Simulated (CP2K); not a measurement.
Crystal: NbB2.

```
Nb B
1.0
     3.08600    0.00000    0.00000
    -1.54300    2.67255    0.00000
     0.00000    0.00000    3.30600
Nb B
1 2
Direct
  0.00000 0.00000 0.00000
  0.66667 0.33333 0.50000
  0.33333 0.66667 0.50000
```

Base run:

| Quantity | Value |
| --- | --- |
| Program | CP2K 2026.2 |
| Functional | PBE |
| Potentials or basis | GTH_POTENTIALS Nb GTH-PADE-q13, B GTH-PADE-q3; DZVP-MOLOPT-SR-GTH basis |
| Density cutoff | 6123 eV |
| k mesh | 10 × 10 × 8 |
| Occupations | fermi-dirac, width 0.05 eV |
| Spin | no spin polarisation |

Its results: band gap on the k mesh none (metal or under the smearing width); pressure -5.0 GPa.

Task: The run is repeated on the same cell with these changes: potentials or basis from GTH_POTENTIALS Nb GTH-PADE-q13, B GTH-PADE-q3; DZVP-MOLOPT-SR-GTH basis to POTENTIAL_UZH Nb GTH-PBE0-q13, B GTH-PBE0-q3; DZVP-MOLOPT-SR-GTH basis; potentials from Nb GTH-PADE-q13 of GTH_POTENTIALS, B GTH-PADE-q3 of GTH_POTENTIALS to Nb GTH-PBE0-q13 of POTENTIAL_UZH, B GTH-PBE0-q3 of POTENTIAL_UZH. What comes out?

Result: Band gap on the k mesh none (metal or under the smearing width); pressure 7.5 GPa.

Caveats: the basis of atomic orbitals isn't converged, which shifts pressures, moduli and gaps; the potentials were made for another functional, which shifts forces and pressure (some runs).

Time and hardware: of two timed runs behind this (PBE single point; inputs of 3 atoms), the shorter took 2.5 min of wall time and the longer 2.6 min, on one thread of Arm Neoverse V1. Launch command: `OMP_NUM_THREADS=1 cp2k.psmp -i nbb2_scf.inp -o nbb2_scf.out`. The hosts were shared with other jobs, which can slow a run.
